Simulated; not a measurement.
## Symmetry broken, then relaxed in YS

The calculation used DFT PBE, scalar-relativistic, plane waves, PAW. Cutoff 420 eV, Γ-centred 10×10×10 k-points, Gaussian smearing of 0.15 eV. No spin polarisation. Energies are free energies at this smearing, counted from the undisturbed cell; pressure is positive in compression.

Zero of the scan (relaxed at this level; it needn't be the usual structure):

```
Y S
1.0
     0.00000    2.76486    2.76486
     2.76486    0.00000    2.76486
     2.76486    2.76486    0.00000
Y S
1 1
Direct
  0.50000 0.50000 0.50000
  0.00000 0.00000 0.00000
```

The atoms are displaced (Å, in the unstrained cell):

| atom | ux | uy | uz |
| --- | --- | --- | --- |
| Y1 | 0.007 | 0.002 | -0.015 |
| S2 | -0.007 | -0.002 | 0.015 |

The cell is strained by (-0.0225, 0.0412, -0.0187, -0.0176, 0.0964, 0.0786) (xx, yy, zz, yz, xz, xy; engineering shear). Cell and atoms are then relaxed.

Task: Does the relaxation return to the undisturbed structure?

Result: Yes (up to a choice of domain or origin): same space group and volume, and an energy 0.0 meV/atom from it. The disturbance itself cost 61.3 meV/atom. The final space group reads Fm-3m (tolerance 0.05 Å) and the volume changes by 0.01 %.

Final structure:

```yaml
crystal:
  lattice:
    - [0.00232, 2.76489, 2.76483]
    - [2.76634, 0.00072, 2.76637]
    - [2.76577, 2.76583, 0.00134]
  atoms:
    - { symbol: Y, position: [0.50000, 0.50000, 0.50000] }
    - { symbol: S, position: [0.00000, 0.00000, 0.00000] }
```

The relaxation, step by step (energy from the first step; small jumps at an unchanged geometry come where the plane waves are selected anew for the new cell):

| step | ΔE (meV/atom) | largest force component (eV/Å) | pressure (GPa) |
| --- | --- | --- | --- |
| 1 | 0.0 | 0.234 | 1.39 |
| 2 | -53.2 | 0.077 | -0.24 |
| 3 | -60.6 | 0.006 | 0.28 |
| 4 | -61.2 | 0.000 | -0.02 |
| 5 | -61.3 | 0.000 | 0.00 |
| 6 | -61.3 | 0.000 | 0.01 |

Cost: 3 runs of about 3.6 core-minutes in all, on Arm Neoverse V1 (shared hosts).